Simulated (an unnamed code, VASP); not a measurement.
# ScHO2 in VASP and in the unnamed code

The input INCAR:

```
SYSTEM = ScHO2
PREC = Accurate ; ENCUT = 520
EDIFF = 1E-7 ; ISMEAR = -1
SIGMA = 0.05 ; LREAL = .FALSE.
LASPH = .TRUE. ; NELM = 80
ALGO = Normal ; ISIF = 2
LWAVE = .FALSE. ; LCHARG = .FALSE.
GGA = PE ; NBANDS = 34
```

The input KPOINTS:

```
Automatic mesh
0
G
  8 7 4
  0 0 0
```

POSCAR

```
ScHO2
1.0
    3.4466750811      0.0000000000      0.0000000000
    0.6106879096      3.8604716712      0.0000000000
    1.0578447993      0.3479665578      7.1804501557
Sc O H
2 4 2
Direct
    0.4345550000      0.8068050000      0.3063680000
    0.5888210000      0.1878450000      0.6835640000
    0.9575560000      0.8478570000      0.1633240000
    0.0586020000      0.1593440000      0.8411560000
    0.7057740000      0.7049190000      0.5722970000
    0.2844590000      0.2920350000      0.4312430000
    0.0199170000      0.0308070000      0.9756270000
    0.0285710000      0.4724810000      0.4869340000
```

Contents of input.yaml:

```yaml
crystal:
  lattice:
    - [3.4466750811, 0.0, 0.0]
    - [0.6106879096, 3.8604716712, 0.0]
    - [1.0578447993, 0.3479665578, 7.1804501557]
  atoms:
    - { symbol: Sc, position: [0.434555, 0.806805, 0.306368] }
    - { symbol: Sc, position: [0.588821, 0.187845, 0.683564] }
    - { symbol: O, position: [0.957556, 0.847857, 0.163324] }
    - { symbol: O, position: [0.058602, 0.159344, 0.841156] }
    - { symbol: O, position: [0.705774, 0.704919, 0.572297] }
    - { symbol: O, position: [0.284459, 0.292035, 0.431243] }
    - { symbol: H, position: [0.019917, 0.030807, 0.975627] }
    - { symbol: H, position: [0.028571, 0.472481, 0.486934] }
hamiltonian:
  xc: pbe
  pseudopotentials: { kind: paw }
kpoints:
  mp_grid: { grid: [8, 7, 4] }
scf:
  occupations: { method: fermi_dirac, width: 0.05 }
output:
  forces: true
  stress: true
  eigenvalues: true
```

Change from the starting cell: volume scaled by 1.04.

Alike in both runs: task single point; functional PBE; k mesh 8 × 7 × 4; occupations fermi-dirac, width 0.05 eV; no spin polarisation.

|  | VASP | unnamed code |
| --- | --- | --- |
| version | VASP 6.6.1 | unnamed code |
| potentials or method | VASP PAW PBE potentials, release 64 (Sc_sv, O, H) | unnamed-code PAW |
| plane-wave cutoff (eV) | 520 | 420 |
| valence electrons in the cell | 48 | 48 |

```csv
,VASP,unnamed code,unnamed code less VASP
gap on the k mesh at the Fermi level (eV),4.34,4.35,+0.012
least direct gap on the mesh (eV),4.38,4.40,+0.012
pressure (GPa),-4.1,-4.7,-0.54
largest component of the traceless stress (GPa),0.54,0.73,+0.186
rms of the force components (eV/Å),0.122,0.154,+0.0320
```

Atom by atom the forces differ by 0.036 eV/Å (rms over components).

Caveats: an odd mesh through Γ misses points on the zone boundary, where band edges often lie (VASP); odd divisions of the mesh miss points on the zone boundary, where band edges often lie, so the gap on the mesh can be too wide (unnamed code); the pressure holds a Pulay correction of +0.6 GPa for the finite cutoff (unnamed code).

How long it took:

- unnamed code: 6.1 s of wall time on 4 threads of an Arm Neoverse V2, started by `dft run input.yaml --threads 4 --pin off --max-ram 10240MiB --backend cpu --events-out ev --progress --plain --runs-dir out`.

Each run was timed once on a shared host, so it is rough. A time includes anything else that the run computed. The unnamed code was a development build.
